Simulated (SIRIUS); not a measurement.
# HRh in SIRIUS: convergence with empty bands

The system is HRh.

```xyz
2
Lattice="0.0000 2.0125 2.0125 2.0125 0.0000 2.0125 2.0125 2.0125 0.0000" Properties=species:S:1:pos:R:3 pbc="T T T"
Rh    0.0000    0.0000    0.0000
H     2.0125    2.0125    2.0125
```

The cell comes from a database or a generator and needn't be the stable form of this composition.

* Program: SIRIUS 7.10.0
* Task: single point
* Functional: PBE
* Potentials or basis: JTH 2.0 PBE (PAW)
* Cutoff: 871 eV
* Density cutoff: 6949 eV
* k mesh: 11 × 11 × 11
* Occupations: gaussian, width 0.05 eV
* Spin: no spin polarisation

These are the settings of the first run; the series varies empty bands, with any setting tied to it.

Hardware: 1 thread of Arm Neoverse V2, with other jobs on the host.

```csv
empty bands,"energy less the tightest run, at zero smearing (meV/atom)",SCF cycles,CPU time (s),peak memory (GiB)
1,0.00,32,42,0.28
2,0.00,26,34,0.28
3,0.00,27,36,0.28
4,0.00,27,38,0.28
6,0.00,26,41,0.28
10,0.00,26,50,0.29
16,0.00,24,61,0.29
```

Against the tightest run, the energy stays within 1 meV/atom from 1 on. The tightest run that finished is the yardstick and may itself not be fully converged.
